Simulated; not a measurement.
AlPO4 — O-17 NMR of the central transition

Cell: a COD entry (perhaps calculated rather than measured), ions relaxed with PBE at fixed cell.

Space group Pccm (No. 49); a = 4.8904, b = 10.9793, c = 9.0682 Å.

| site | Wyckoff | site symmetry | x | y | z |
| --- | --- | --- | --- | --- | --- |
| Al1 | 2h | 222 | 0.5000 | 0.5000 | 0.2500 |
| Al3 | 4q | ..m | 0.7399 | 0.8330 | 0.0000 |
| P7 | 2e | 222 | 0.0000 | 0.0000 | 0.2500 |
| P9 | 4q | ..m | 0.7666 | 0.3336 | 0.0000 |
| O13 | 4q | ..m | 0.9255 | 0.6961 | 0.0000 |
| O17 | 4q | ..m | 0.6054 | 0.2120 | 0.0000 |
| O21 | 8r | 1 | 0.8122 | 0.9195 | 0.1556 |
| O29 | 8r | 1 | 0.7042 | 0.4072 | 0.8603 |

One atom of each set is listed.

The numbers come from a DFT calculation (PBE, plane waves and PAW, scalar-relativistic, 420 eV cutoff, Γ-centred 5×2×3 k-points, Fermi–Dirac smearing 0.02 eV).

O-17 has I = 5/2 and Q = -25.58 mb (Pyykkö 2018); at 28.2 T its Larmor frequency is ν₀ = 162.8 MHz. Only the quadrupole interaction is simulated: positions count from each site's isotropic chemical shift, and J coupling is left out, as are shift anisotropy and dipolar coupling, which fast spinning averages.

Q: Simulate the second-order pattern (fast magic-angle spinning, Gaussian broadening 0.1 kHz) of site O21 (1 P at 1.54 Å, 1 Al at 1.74 Å, angle 153°).

A: The calculation gives C_Q = -6.91 MHz and η = 0.07, so ν_Q = 1.04 MHz and the centre of gravity lies at -10.8 ppm (-1.76 kHz).

(offset (kHz), height): (-4.598, 0), (-4.488, 0), (-4.378, 3), (-4.267, 5), (-4.157, 5), (-4.047, 5), (-3.937, 5), (-3.826, 5), (-3.716, 5), (-3.606, 6), (-3.495, 6), (-3.385, 6), (-3.275, 6), (-3.165, 6), (-3.054, 6), (-2.944, 7), (-2.834, 32), (-2.724, 77), (-2.613, 72), (-2.503, 52), (-2.393, 45), (-2.282, 41), (-2.172, 39), (-2.062, 37), (-1.952, 37), (-1.841, 36), (-1.731, 36), (-1.621, 37), (-1.511, 38), (-1.400, 39), (-1.290, 41), (-1.180, 44), (-1.069, 48), (-0.959, 55), (-0.849, 69), (-0.739, 100), (-0.628, 82), (-0.518, 22), (-0.408, 0), (-0.298, 0)

At O21 V_zz points along the shorter of its two bonds, to P (within 6°).

The run behind this (36 atoms in its input) needed 65 s of wall time on 4 threads of Intel Xeon 6975P-C (Granite Rapids). The command was `dft run input.yaml --threads 4 --pin off --max-ram 8192MiB --backend cpu --events-out ev --progress --plain --runs-dir out`. The host was shared, so the time is rough. The program was a development build.
